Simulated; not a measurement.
The calculation used DFT PBE, scalar-relativistic, plane waves, PAW.

Cutoff 420 eV; k points 18×18×6 on the computed 4-atom cell (Γ-centred); Gaussian smearing, width 0.10 eV; no spin polarisation.

```yaml
crystal:
  lattice:
    - [3.00223, 0.00000, 0.00000]
    - [-1.50111, 2.60001, 0.00000]
    - [0.00000, 0.00000, 8.88495]
  atoms:
    - { symbol: Re, position: [0.00000, 0.00000, 0.50000] }
    - { symbol: Re, position: [0.66667, 0.33333, 0.24939] }
    - { symbol: Re, position: [0.66667, 0.33333, 0.75061] }
    - { symbol: Pt, position: [0.00000, 0.00000, 0.00000] }
```

Q: Is this geometry at equilibrium? Which atom feels the largest force?

A: It isn't. Atom 2 (Re) feels (0.00, 0.00, 0.76) eV/Å, 0.756 eV/Å in size, and symmetry-related atoms feel the same size.

Q: Give all forces and the stress.

A:
```json
{"atom": "Re1", "Fx": "0.000", "Fy": "0.000", "Fz": "0.000"}
{"atom": "Re2", "Fx": "0.000", "Fy": "0.000", "Fz": "0.756"}
{"atom": "Re3", "Fx": "0.000", "Fy": "0.000", "Fz": "-0.756"}
{"atom": "Pt4", "Fx": "0.000", "Fy": "0.000", "Fz": "0.000"}
```
Stress (GPa, compression positive):
```
-38.12   0.00   0.00
  0.00 -38.12   0.00
  0.00   0.00 -23.36
```

Spin–orbit coupling is left out, which can shift energies with elements as heavy as these.

The PBE single point behind this (4 atoms in its input) needed 43 s (wall time) on one thread (processor not recorded). The command was `dft run input.yaml --threads 1 --pin off --max-ram 1331MiB --backend cpu --events-out ev --progress --plain --runs-dir out`. The program was a development build.
